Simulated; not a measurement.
**Au: the effect of functional**

Crystal: Au.

```
CELL_PARAMETERS angstrom
2.86081 0.00000 0.00000
-1.43040 2.47753 0.00000
0.00000 0.00000 4.81405
ATOMIC_POSITIONS crystal
Au 0.66667 0.33333 0.25000
Au 0.33333 0.66667 0.75000
```

This isn't the form of Au at room conditions, which is fcc.

The cell isn't the ideal one: volume scaled by 0.96.

Alike in all runs:

| Property | Result |
| --- | --- |
| Program | unnamed code |
| Task | single point |
| Potentials or basis | all-electron LAPW, scalar-relativistic |
| Cutoff | 253 eV (chosen from the basis error) |
| Basis error allowed | 0.001 eV/atom |
| k mesh | 11 × 11 × 6 |
| Occupations | fermi-dirac, width 0.05 eV |
| Spin | no spin polarisation |

| functional | pressure (GPa) |
| --- | --- |
| LDA | -4.9 |
| PBEsol | -0.3 |
| r2SCAN | ? |

Question: What does the run with functional r2SCAN give?

Answer: Pressure 5.0 GPa.

Wall times with 2 atoms in the input: LDA single point, 30 s; PBEsol single point, 33 s; r2SCAN single point, 39 s. They ran on one thread of Intel Xeon at 2.7 GHz. Each time covers all that its run computed. The hosts were shared, so the times are rough. The program was a development build.
